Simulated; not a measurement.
Input and command of a calculation (plane waves; scalar-relativistic PAW potentials unless the input names others):

```yaml
crystal:
  lattice:
    - [4.738, 0.0, 0.0]
    - [0.0, 4.738, 0.0]
    - [0.0, 0.0, 3.1865]
  atoms:
    - { symbol: Sn, position: [0.0, 0.0, 0.0] }
    - { symbol: Sn, position: [0.5, 0.5, 0.5] }
    - { symbol: O, position: [0.3053954298, 0.3053954298, 0.0] }
    - { symbol: O, position: [0.1946045702, 0.8053954298, 0.5] }
    - { symbol: O, position: [0.6946045702, 0.6946045702, 0.0] }
    - { symbol: O, position: [0.8053954298, 0.1946045702, 0.5] }
basis:
  ecutwfc: 420
kpoints:
  mp_grid: { grid: [6, 6, 8] }
hamiltonian:
  xc: pbe
scf:
  occupations: { method: gaussian, width: 0.02 }
  mixing: { algorithm: anderson, beta: 0.001, ndim: 1 }
  max_iter: 80
output:
  forces: true
  eigenvalues: true
  stress: true
```

```bash
dft run input.yaml --threads 2 --pin off --max-ram 5120MiB --backend cpu --events-out ev --progress --plain --runs-dir out
```

Abridged log:
```
Basis set: ecut = 420 eV, 1411 PW (Γ), exchange–correlation on 64×64×48 points (8 copies of the dense FFT grid, shifted against one another)
Bands: 32, of which v1, the nominal top of the filled ones, is band 26 counted from 1 (25 counted from 0)
Symmetry: 16 space group operations
k-points: 50 of 288
SCF iter   1: F=—  HF=-14317.844027 eV  |F-HF|=—  |Δ(HF+E_count)|=         —  Δρ=1.09e-3  dr2=2.87e-4  ethr=1.77e-3  ⟨swp⟩=6.4  Hψ=7105  notcnv=0
SCF iter   2: F=—  HF=-14317.844681 eV  |F-HF|=—  |Δ(HF+E_count)|=   6.54e-4  Δρ=1.04e-3  dr2=2.49e-4  ethr=5.52e-7  ⟨swp⟩=2.8  Hψ=3559  notcnv=0  defer=35
SCF iter   3: F=—  HF=-14317.844684 eV  |F-HF|=—  |Δ(HF+E_count)|=   3.60e-6  Δρ=1.04e-3  dr2=2.48e-4  ethr=4.80e-7  ⟨swp⟩=1.0  Hψ=1509  notcnv=0  defer=11
automatic band count: iteration 3 solves 31 bands in place of 32: the levels show a gap, and the empty bands left out lie too high to hold charge; the band table lists the bands solved (type scf.n_extra_bands for more)
SCF iter   4: F=—  HF=-14317.844686 eV  |F-HF|=—  |Δ(HF+E_count)|=   2.16e-6  Δρ=1.04e-3  dr2=2.47e-4  ethr=4.76e-7  ⟨swp⟩=1.0  Hψ=1509  notcnv=0  defer=11
SCF iter   5: F=—  HF=-14317.844688 eV  |F-HF|=—  |Δ(HF+E_count)|=   1.61e-6  Δρ=1.04e-3  dr2=2.46e-4  ethr=4.75e-7  ⟨swp⟩=1.0  Hψ=1509  notcnv=0  defer=11
SCF iter   6: F=—  HF=-14317.844689 eV  |F-HF|=—  |Δ(HF+E_count)|=   1.57e-6  Δρ=1.04e-3  dr2=2.46e-4  ethr=4.74e-7  ⟨swp⟩=1.0  Hψ=1509  notcnv=0  defer=11
SCF iter   7: F=—  HF=-14317.844691 eV  |F-HF|=—  |Δ(HF+E_count)|=   1.82e-6  Δρ=1.04e-3  dr2=2.45e-4  ethr=4.73e-7  ⟨swp⟩=1.0  Hψ=1509  notcnv=0  defer=11
SCF iter   8: F=—  HF=-14317.844693 eV  |F-HF|=—  |Δ(HF+E_count)|=   1.55e-6  Δρ=1.04e-3  dr2=2.45e-4  ethr=4.72e-7  ⟨swp⟩=1.0  Hψ=1509  notcnv=0  defer=11
   ...
SCF iter  28: F=—  HF=-14317.844731 eV  |F-HF|=—  |Δ(HF+E_count)|=   2.28e-6  Δρ=1.02e-3  dr2=2.35e-4  ethr=4.54e-7  ⟨swp⟩=1.0  Hψ=1509  notcnv=0  defer=11
SCF iter  29: F=—  HF=-14317.844735 eV  |F-HF|=—  |Δ(HF+E_count)|=   3.70e-6  Δρ=1.02e-3  dr2=2.35e-4  ethr=4.53e-7  ⟨swp⟩=1.0  Hψ=1509  notcnv=0  defer=11
SCF iter  30: F=—  HF=-14317.844739 eV  |F-HF|=—  |Δ(HF+E_count)|=   4.54e-6  Δρ=1.01e-3  dr2=2.35e-4  ethr=4.52e-7  ⟨swp⟩=1.0  Hψ=1509  notcnv=0  defer=11
SCF iter  31: F=—  HF=-14317.844715 eV  |F-HF|=—  |Δ(HF+E_count)|=   2.43e-5  Δρ=1.01e-3  dr2=2.34e-4  ethr=4.51e-7  ⟨swp⟩=5.7  Hψ=7151  notcnv=0
Mixer restart at iter 31: flushing history
automatic band count: iteration 31 solves 32 bands in place of 31: the mixing has stalled, and the SCF is to minimise its free energy, so it keeps every band
iteration 31: the SCF's residuals had fallen too slowly under its mixing. It goes on by minimising its free energy, and can end on another state than longer mixing would; under `scf.algorithm: density_mixing` no SCF does so, but by `scf.convergence.dm_fallback`
SCF iter  32: F=—  HF=-14317.845782 eV  |F-HF|=—  |Δ(HF+E_count)|=   1.07e-3  Δρ=2.14e-4  dr2=2.16e-5  ethr=4.50e-7  ⟨swp⟩=3.7  Hψ=9295  notcnv=0
SCF iter  33: F=—  HF=-14317.845778 eV  |F-HF|=—  |Δ(HF+E_count)|=   4.70e-6  Δρ=5.38e-5  dr2=1.15e-6  ethr=4.14e-8  ⟨swp⟩=2.8  Hψ=4764  notcnv=0
SCF iter  34: F=-14317.845777 eV  HF=-14317.845777 eV  |F-HF|=1.58e-9  |Δ(HF+E_count)|=   3.26e-7  Δρ=2.27e-6  dr2=2.36e-9  ethr=1.92e-10  ⟨swp⟩=4.9  Hψ=6198  notcnv=0
SCF iter  35: F=-14317.845777 eV  HF=-14317.845777 eV  |F-HF|=1.59e-9  |Δ(HF+E_count)|=  3.64e-12  Δρ=2.27e-6  dr2=2.37e-9  ethr=4.54e-12  ⟨swp⟩=2.0  Hψ=5792  notcnv=0
SCF 1 converged in 35 iterations: F = -14317.845777 eV  dr2 = 2.37e-9
SCF converged after 35 iterations
Free energy (F): -14317.845777 eV
Harris-Foulkes:  -14317.845777 eV  (|F-HF|=1.59e-9)
Internal energy: -14317.845777 eV  (E = F + TS)
E sigma→0 (E₀):  -14317.845777 eV
Fermi energy:    10.155470 eV
--- Forces (eV/Å), atoms counted from 1 ---
  atom   1  Sn     0.00000000     0.00000000     0.00000000
  atom   2  Sn     0.00000000     0.00000000     0.00000000
  atom   3  O      0.00056552     0.00056552     0.00000000
  atom   4  O     -0.00056552     0.00056552     0.00000000
  atom   5  O     -0.00056552    -0.00056552     0.00000000
  atom   6  O      0.00056552    -0.00056552     0.00000000
--- Stress (GPa, compression-positive) ---
        9.959934       0.000000       0.000000
        0.000000       9.959934       0.000000
        0.000000       0.000000      12.185408
  P = ⅓ Tr σ = 10.7018 GPa (107.018 kbar)
```

One setting here is unusual or wrong in general: mixing far too weak (scf.mixing: not typed → {"algorithm": "anderson", "beta": 0.001, "ndim": 1}). For this cell it did little harm to the result: the run converged in 35 SCF iterations with an energy at zero smearing within 0.01 meV/atom of the reference's, pressure 10.70 GPa, largest force 0.001 eV/Å, gap on the mesh 1.24 eV. A reference run on usual settings, whose relaxation ended at this geometry, converged, and the end of its own relaxation has pressure 10.70 GPa, largest force 0.001 eV/Å, gap on the mesh 1.24 eV (its cell was held, or driven to that pressure on purpose).

It took 18 s on 2 threads of Arm Neoverse V1 (shared host), peak memory 0.53 GiB.